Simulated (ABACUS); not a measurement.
# TePb (Fm-3m) in ABACUS: settings compared, part 2 of 2

ABACUS 3.10.1. Earlier steps stand in the parts before.

**3. Equation of state, HCTH407, 31.71 Å³/atom (volume scaled by 0.94)**

Input file run_abacus.py:

```python
"""ABACUS run from a structure file: ASE reads it, the script writes STRU, KPT and INPUT."""
import re
import subprocess
import spglib
from ase import Atoms
from ase.io import read
from ase.units import Bohr

atoms = read("TePb.cif")
cell, frac, numbers = spglib.standardize_cell((atoms.cell[:], atoms.get_scaled_positions(), atoms.numbers), to_primitive=True, symprec=1e-4)
atoms = Atoms(numbers=numbers, cell=cell, scaled_positions=frac, pbc=True)  # the primitive cell
atoms = atoms[(-atoms.numbers).argsort(kind="stable")]  # ABACUS lists atoms element by element
pseudo = {'Pb': 'Pb.upf', 'Te': 'Te.upf'}
orbital = {}
magmoms = None
kmesh = [6, 6, 6]
params = {
    'suffix': 'TePb',
    'calculation': 'scf',
    'basis_type': 'pw',
    'pseudo_dir': './',
    'symmetry': 1,
    'dft_functional': 'GGA_XC_HCTH_407',
    'ecutwfc': 83,
    'pseudo_rcut': 10,
    'nspin': 1,
    'nbands': 19,
    'ks_solver': 'dav',
    'smearing_method': 'fd',
    'smearing_sigma': 0.00367493,
    'scf_thr': 1e-08,
    'scf_nmax': 100,
    'mixing_type': 'broyden',
    'mixing_beta': 0.7,
    'cal_force': 1,
    'cal_stress': 1,
    'kpar': 4,
}

symbols = atoms.get_chemical_symbols()
elements = list(dict.fromkeys(symbols))
lines = ["ATOMIC_SPECIES"] + [f"{e} {atoms.get_masses()[symbols.index(e)]:.4f} {pseudo[e]}" for e in elements]
if orbital:
    lines += ["", "NUMERICAL_ORBITAL"] + [orbital[e] for e in elements]
lines += ["", "LATTICE_CONSTANT", f"{1 / Bohr:.10f}", "", "LATTICE_VECTORS"]
lines += [" ".join(f"{x:.10f}" for x in v) for v in atoms.cell]
lines += ["", "ATOMIC_POSITIONS", "Direct"]
for e in elements:
    lines += ["", e, "0.0", str(symbols.count(e))]
    for i, p in enumerate(atoms.get_scaled_positions(wrap=False)):
        if symbols[i] == e:
            mag = "" if magmoms is None else " mag " + " ".join(str(x) for x in (magmoms[i] if isinstance(magmoms[i], list) else [magmoms[i]]))
            lines.append(" ".join(f"{x:.10f}" for x in p) + " 1 1 1" + mag)
open("STRU", "w").write("\n".join(lines) + "\n")
open("KPT", "w").write("K_POINTS\n0\nGamma\n%d %d %d 0 0 0\n" % tuple(kmesh))
open("INPUT", "w").write("INPUT_PARAMETERS\n" + "".join(f"{k:<20s}{v}\n" for k, v in params.items()))

done = subprocess.run(['mpirun', '-np', '4', 'abacus'])
if done.returncode:
    raise SystemExit(done.returncode)
log = open("OUT.TePb/running_scf.log").read()
print("final energy (eV):", re.findall(r"FINAL_ETOT_IS (\S+)", log))
```

Input file TePb.cif:

```cif
data_TePb
_cell_length_a 6.33008543
_cell_length_b 6.33008543
_cell_length_c 6.33008543
_cell_angle_alpha 90.00000000
_cell_angle_beta 90.00000000
_cell_angle_gamma 90.00000000
_space_group_name_H-M_alt 'Fm-3m'
_space_group_name_Hall '-F 4 2 3'
_space_group_IT_number 225
loop_
_space_group_symop_operation_xyz
'x,y,z'
'-x,-y,-z'
'-y,x,z'
'y,-x,-z'
'-x,-y,z'
'x,y,-z'
'y,-x,z'
'-y,x,-z'
'x,-y,-z'
'-x,y,z'
'-y,-x,-z'
'y,x,z'
'-x,y,-z'
'x,-y,z'
'y,x,-z'
'-y,-x,z'
'z,x,y'
'-z,-x,-y'
'z,-y,x'
'-z,y,-x'
'z,-x,-y'
'-z,x,y'
'z,y,-x'
'-z,-y,x'
'-z,x,-y'
'z,-x,y'
'-z,-y,-x'
'z,y,x'
'-z,-x,y'
'z,x,-y'
'-z,y,x'
'z,-y,-x'
'y,z,x'
'-y,-z,-x'
'x,z,-y'
'-x,-z,y'
'-y,z,-x'
'y,-z,x'
'-x,z,y'
'x,-z,-y'
'-y,-z,x'
'y,z,-x'
'-x,-z,-y'
'x,z,y'
'y,-z,-x'
'-y,z,x'
'x,-z,y'
'-x,z,-y'
'x,y+1/2,z+1/2'
'-x,-y+1/2,-z+1/2'
'-y,x+1/2,z+1/2'
[... 62 lines left out ...]
'-z+1/2,-x,-y+1/2'
'z+1/2,-y,x+1/2'
'-z+1/2,y,-x+1/2'
'z+1/2,-x,-y+1/2'
'-z+1/2,x,y+1/2'
'z+1/2,y,-x+1/2'
'-z+1/2,-y,x+1/2'
'-z+1/2,x,-y+1/2'
'z+1/2,-x,y+1/2'
'-z+1/2,-y,-x+1/2'
'z+1/2,y,x+1/2'
'-z+1/2,-x,y+1/2'
'z+1/2,x,-y+1/2'
'-z+1/2,y,x+1/2'
'z+1/2,-y,-x+1/2'
'y+1/2,z,x+1/2'
'-y+1/2,-z,-x+1/2'
'x+1/2,z,-y+1/2'
'-x+1/2,-z,y+1/2'
'-y+1/2,z,-x+1/2'
'y+1/2,-z,x+1/2'
'-x+1/2,z,y+1/2'
'x+1/2,-z,-y+1/2'
'-y+1/2,-z,x+1/2'
'y+1/2,z,-x+1/2'
'-x+1/2,-z,-y+1/2'
'x+1/2,z,y+1/2'
'y+1/2,-z,-x+1/2'
'-y+1/2,z,x+1/2'
'x+1/2,-z,y+1/2'
'-x+1/2,z,-y+1/2'
'x+1/2,y+1/2,z'
'-x+1/2,-y+1/2,-z'
'-y+1/2,x+1/2,z'
'y+1/2,-x+1/2,-z'
'-x+1/2,-y+1/2,z'
'x+1/2,y+1/2,-z'
'y+1/2,-x+1/2,z'
'-y+1/2,x+1/2,-z'
'x+1/2,-y+1/2,-z'
'-x+1/2,y+1/2,z'
'-y+1/2,-x+1/2,-z'
'y+1/2,x+1/2,z'
'-x+1/2,y+1/2,-z'
'x+1/2,-y+1/2,z'
'y+1/2,x+1/2,-z'
'-y+1/2,-x+1/2,z'
'z+1/2,x+1/2,y'
'-z+1/2,-x+1/2,-y'
'z+1/2,-y+1/2,x'
'-z+1/2,y+1/2,-x'
'z+1/2,-x+1/2,-y'
'-z+1/2,x+1/2,y'
'z+1/2,y+1/2,-x'
'-z+1/2,-y+1/2,x'
'-z+1/2,x+1/2,-y'
'z+1/2,-x+1/2,y'
'-z+1/2,-y+1/2,-x'
'z+1/2,y+1/2,x'
'-z+1/2,-x+1/2,y'
'z+1/2,x+1/2,-y'
'-z+1/2,y+1/2,x'
'z+1/2,-y+1/2,-x'
'y+1/2,z+1/2,x'
'-y+1/2,-z+1/2,-x'
'x+1/2,z+1/2,-y'
'-x+1/2,-z+1/2,y'
'-y+1/2,z+1/2,-x'
'y+1/2,-z+1/2,x'
'-x+1/2,z+1/2,y'
'x+1/2,-z+1/2,-y'
'-y+1/2,-z+1/2,x'
'y+1/2,z+1/2,-x'
'-x+1/2,-z+1/2,-y'
'x+1/2,z+1/2,y'
'y+1/2,-z+1/2,-x'
'-y+1/2,z+1/2,x'
'x+1/2,-z+1/2,y'
'-x+1/2,z+1/2,-y'
loop_
_atom_site_label
_atom_site_type_symbol
_atom_site_symmetry_multiplicity
_atom_site_Wyckoff_symbol
_atom_site_fract_x
_atom_site_fract_y
_atom_site_fract_z
_atom_site_occupancy
Pb1 Pb 4 a 0.0000000000 0.0000000000 0.0000000000 1
Te1 Te 4 b 0.5000000000 0.0000000000 0.0000000000 1
```

Potentials or basis: PseudoDojo NC SR 0.4.1 PBE standard, plane waves.

The run is started by

```sh
> OMP_NUM_THREADS=1 python run_abacus.py > log
```

It converged, with:

```
Free energy            : -4816.7557 eV
Pressure               : 8.1 GPa
Band gap on the k mesh : 0.83 eV, direct
```

Caveat: the potentials were made for another functional, which shifts forces and pressure; spin-orbit coupling is left out, which as a rule narrows the gap of such compounds by several tenths of an eV.

**4. Equation of state, HCTH407, 33.05 Å³/atom (volume scaled by 0.98)**

run_abacus.py is that of step 3.

Changes to TePb.cif since step 3:

```diff
@@ -1,5 +1,5 @@
 data_TePb
-_cell_length_a 6.33008543
-_cell_length_b 6.33008543
-_cell_length_c 6.33008543
+_cell_length_a 6.41862957
+_cell_length_b 6.41862957
+_cell_length_c 6.41862957
 _cell_angle_alpha 90.00000000
```

The run is started by

```sh
> OMP_NUM_THREADS=1 python run_abacus.py > log
```

Results (log left out):

```
Free energy            : -4816.8720 eV
Pressure               : 5.7 GPa
Band gap on the k mesh : 0.93 eV, direct
```

Caveat: the potentials were made for another functional, which shifts forces and pressure; spin-orbit coupling is left out, which as a rule narrows the gap of such compounds by several tenths of an eV.

**5. Equation of state, HCTH407, 34.40 Å³/atom (volume scaled by 1.02)**

run_abacus.py is that of step 4.

Changes to TePb.cif since step 4:

```diff
@@ -1,5 +1,5 @@
 data_TePb
-_cell_length_a 6.41862957
-_cell_length_b 6.41862957
-_cell_length_c 6.41862957
+_cell_length_a 6.50479595
+_cell_length_b 6.50479595
+_cell_length_c 6.50479595
 _cell_angle_alpha 90.00000000
```

The run is started by

```sh
> OMP_NUM_THREADS=1 python run_abacus.py > log
```

Results (log left out):

| Quantity | Value |
| --- | --- |
| Free energy | -4816.9518 eV |
| Pressure | 3.8 GPa |
| Band gap on the k mesh | 1.01 eV, direct |

Caveat: the potentials were made for another functional, which shifts forces and pressure; spin-orbit coupling is left out, which as a rule narrows the gap of such compounds by several tenths of an eV.

**6. Equation of state, HCTH407, 35.75 Å³/atom (volume scaled by 1.06)**

run_abacus.py is that of step 5.

Changes to TePb.cif since step 5:

```diff
@@ -1,5 +1,5 @@
 data_TePb
-_cell_length_a 6.50479595
-_cell_length_b 6.50479595
-_cell_length_c 6.50479595
+_cell_length_a 6.58873806
+_cell_length_b 6.58873806
+_cell_length_c 6.58873806
 _cell_angle_alpha 90.00000000
```

Potentials or basis: PseudoDojo NC SR 0.4.1 PBE standard, plane waves.

The run is started by

```sh
> OMP_NUM_THREADS=1 python run_abacus.py > log
```

It converged, with:

```yaml
Free_energy: -4817.0017 eV
Pressure: 2.2 GPa
Band_gap_on_the_k_mesh: 1.08 eV, direct
```

Caveat: the potentials were made for another functional, which shifts forces and pressure; spin-orbit coupling is left out, which as a rule narrows the gap of such compounds by several tenths of an eV.

**7. Equation of state, HCTH407**

This step only gathers the single runs of the series.

What came out:

| Item | Value |
| --- | --- |
| Equilibrium volume | 38.21 Å³/atom (rough: see the caveat) |
| Bulk modulus | 28 GPa (rough) |

Energy against volume, from the lowest point:
```csv
volume (Å³/atom),energy (meV/atom)
31.706,123.03
33.055,64.85
34.404,24.98
35.753,0.00
```

Caveat: the minimum lies near or beyond the end of the volumes run; the potentials were made for another functional, which shifts forces and pressure. The run has no spin-orbit coupling, so splittings on Pb, Te are missing.

**8. Band structure, TM**

Input file INPUT:

```
INPUT_PARAMETERS
suffix              TePb
calculation         nscf
basis_type          pw
pseudo_dir          ./
symmetry            -1
dft_functional      MGGA_X_TM+MGGA_C_TM
ecutwfc             96.0
pseudo_rcut         10
nspin               1
nbands              25
ks_solver           dav
smearing_method     fd
smearing_sigma      0.00367493
scf_thr             1e-08
scf_nmax            100
mixing_type         broyden
mixing_beta         0.7
mixing_tau          1
init_chg            file
pw_diag_thr         1e-07
out_band            1
kpar                4
```

Input file STRU:

```
ATOMIC_SPECIES
Pb 207.2000 Pb_ONCV_PBE-1.2.upf
Te 127.6000 Te_ONCV_PBE-1.2.upf

LATTICE_CONSTANT
1.8897261246

LATTICE_VECTORS
0.0000000000 3.2310000000 3.2310000000
3.2310000000 0.0000000000 3.2310000000
3.2310000000 3.2310000000 0.0000000000

ATOMIC_POSITIONS
Cartesian

Pb
0.0
1
0.0000000000 0.0000000000 0.0000000000 1 1 1

Te
0.0
1
3.2310000000 3.2310000000 3.2310000000 1 1 1
```

Input file KPT:

```
K_POINTS
12
Line
0.00000000 0.00000000 0.00000000 10 // G
0.50000000 0.00000000 0.50000000 10 // X
0.50000000 0.25000000 0.75000000 10 // W
0.37500000 0.37500000 0.75000000 10 // K
0.00000000 0.00000000 0.00000000 10 // G
0.50000000 0.50000000 0.50000000 10 // L
0.62500000 0.25000000 0.62500000 10 // U
0.50000000 0.25000000 0.75000000 10 // W
0.50000000 0.50000000 0.50000000 10 // L
0.37500000 0.37500000 0.75000000 1 // K
0.62500000 0.25000000 0.62500000 10 // U
0.50000000 0.00000000 0.50000000 1 // X
```

Potentials or basis: SG15 ONCV 1.2 PBE, plane waves.

The run is started by

```sh
> OMP_NUM_THREADS=1 mpirun -np 4 abacus > log
```

running log:

```text
ABACUS v3.10.1

               Atomic-orbital Based Ab-initio Computation at UStc

 ------------------------------------------------------------------------------------

 READING GENERAL INFORMATION
                           global_out_dir = OUT.TePb/
                           global_in_card = INPUT
                               pseudo_dir = ./
                              orbital_dir =
                                    DSIZE = 4
                                    GSIZE = 1

 READING UNITCELL INFORMATION
                                    ntype = 2
                  lattice constant (Bohr) = 1.88973
              lattice constant (Angstrom) = 1

 READING ATOM TYPE 1
                               atom label = Pb
                      L=0, number of zeta = 1
                      L=1, number of zeta = 1
                      L=2, number of zeta = 1
             number of atom for this type = 1

 READING ATOM TYPE 2
                               atom label = Te
                      L=0, number of zeta = 1
                      L=1, number of zeta = 1
                      L=2, number of zeta = 1
             number of atom for this type = 1

                        TOTAL ATOM NUMBER = 2
CARTESIAN COORDINATES ( UNIT =       1.889726124600 Bohr ).
    atom                   x                   y                   z     mag                  vx                  vy                  vz
[... 190 lines left out ...]

 PW ALGORITHM --------------- ION=   1  ELEC=   1--------------------------------

 k(1/102) Iter steps (avg)=11 threshold=1e-07

 k(2/102) Iter steps (avg)=12 threshold=1e-07
 k(3/102) Iter steps (avg)=12 threshold=1e-07
 k(4/102) Iter steps (avg)=13 threshold=1e-07
 k(5/102) Iter steps (avg)=14 threshold=1e-07
[... 7 lines left out ...]
 k(12/102) Iter steps (avg)=18 threshold=1e-07
 k(13/102) Iter steps (avg)=21 threshold=1e-07
 k(14/102) Iter steps (avg)=19 threshold=1e-07
 k(15/102) Iter steps (avg)=22 threshold=1e-07
 k(16/102) Iter steps (avg)=19 threshold=1e-07
 k(17/102) Iter steps (avg)=17 threshold=1e-07
 k(18/102) Iter steps (avg)=15 threshold=1e-07
 k(19/102) Iter steps (avg)=15 threshold=1e-07
 k(20/102) Iter steps (avg)=14 threshold=1e-07
 k(21/102) Iter steps (avg)=15 threshold=1e-07
 k(22/102) Iter steps (avg)=15 threshold=1e-07
 k(23/102) Iter steps (avg)=14 threshold=1e-07
 k(24/102) Iter steps (avg)=16 threshold=1e-07
 k(25/102) Iter steps (avg)=16 threshold=1e-07
 k(26/102) Iter steps (avg)=16 threshold=1e-07
[... levels at 26 k points of this process ...]

 Density error is 0.00000000000
                          Error Threshold = 1.00000000000e-07
----------------------------------------------------------
     Energy           Rydberg                 eV
----------------------------------------------------------
 E_KohnSham     -287.2945847073      -3908.8433565634
 E_KS(sigma->0) -287.2945842359      -3908.8433501491
 E_Harris       -287.2945847073      -3908.8433565634
 E_band         -20.7689447913       -282.5759906085
 E_one_elec     -112.2755445113      -1527.5871514067
 E_Hartree      66.6540058183        906.8742736536
 E_xc           -31.9873540353       -435.2102788235
 E_Ewald        -209.6856910361      -2852.9201871582
 E_entropy(-TS) -0.0000009429        -0.0000128286
 E_descf        0.0000000000         0.0000000000
 E_exx          0.0000000000         0.0000000000
 E_Fermi        0.7402197362         10.0712061845
----------------------------------------------------------

 charge density convergence is achieved
 final etot is -3908.8433566 eV
 EFERMI = 10.071206184 eV

 STATE ENERGY(eV) AND OCCUPATIONS    NSPIN == 1
 1/26 kpoint (Cartesian) = 0.0000 0.0000 0.0000 (7239 pws)
       1       -26.1681      0.0196078
       2       -26.1681      0.0196078
       3       -26.1620      0.0196078
       4       -26.1620      0.0196078
       5       -26.1620      0.0196078
       6       -6.86188      0.0196078
[... 152 lines left out ...]
      24        20.1627        0.00000
      25        23.5814        0.00000

[... levels at 20 further k points ...]

 --------------------------------------------
 !FINAL_ETOT_IS -3908.843356563406 eV
 --------------------------------------------

 Output bands in file: OUT.TePb/BANDS_1.dat
```

Results:

| Item | Value |
| --- | --- |
| Band gap along the path | 0.83 eV, direct |

Levels at the corners of the path, in eV from the Fermi level:
| point | band 12 | band 13 | band 14 | band 15 | band 16 | band 17 | band 18 | band 19 |
| --- | --- | --- | --- | --- | --- | --- | --- | --- |
| Γ | -5.89 | -1.70 | -1.70 | -1.70 | 3.75 | 3.75 | 3.75 | 5.41 |
| X | -7.57 | -4.83 | -3.13 | -3.13 | 2.78 | 5.15 | 5.15 | 6.34 |
| W | -8.26 | -4.12 | -4.12 | -0.74 | 1.41 | 4.76 | 4.76 | 6.47 |
| K | -8.24 | -4.45 | -2.64 | -2.43 | 3.20 | 3.48 | 4.69 | 5.55 |
| Γ | -5.89 | -1.70 | -1.70 | -1.70 | 3.75 | 3.75 | 3.75 | 5.41 |
| L | -8.86 | -1.27 | -1.27 | -0.41 | 0.41 | 0.99 | 0.99 | 7.75 |
| U | -8.24 | -4.45 | -2.64 | -2.43 | 3.20 | 3.48 | 4.69 | 5.55 |
| W | -8.26 | -4.12 | -4.12 | -0.74 | 1.41 | 4.76 | 4.76 | 6.47 |
| L | -8.86 | -1.27 | -1.27 | -0.41 | 0.41 | 0.99 | 0.99 | 7.75 |
| K | -8.24 | -4.45 | -2.64 | -2.43 | 3.20 | 3.48 | 4.69 | 5.55 |
| U | -8.24 | -4.45 | -2.64 | -2.43 | 3.20 | 3.48 | 4.69 | 5.55 |
| X | -7.57 | -4.83 | -3.13 | -3.13 | 2.78 | 5.15 | 5.15 | 6.34 |

Caveat: the density is read from an earlier self-consistent run, whose mesh may be coarse; the potentials were made for another functional, which shifts forces and pressure; spin-orbit coupling is left out, which moves the levels of the heavy elements.

**9. Comparison with measurements**

Step 2. Measured gap of TePb: 0.19 eV (direct; 4.2 K; a printed reference work, monograph). This calculation gives 0.97 eV (+0.78 eV). Spin-orbit coupling on Pb, Te is left out. The value is that of HCTH407, without temperature or zero-point motion.

Step 8. Measured gap of TePb: 0.19 eV (direct; 4.2 K; a printed reference work, monograph). This calculation gives 0.83 eV (+0.64 eV). Spin-orbit coupling on Pb, Te is left out. The value is that of TM, without temperature or zero-point motion.
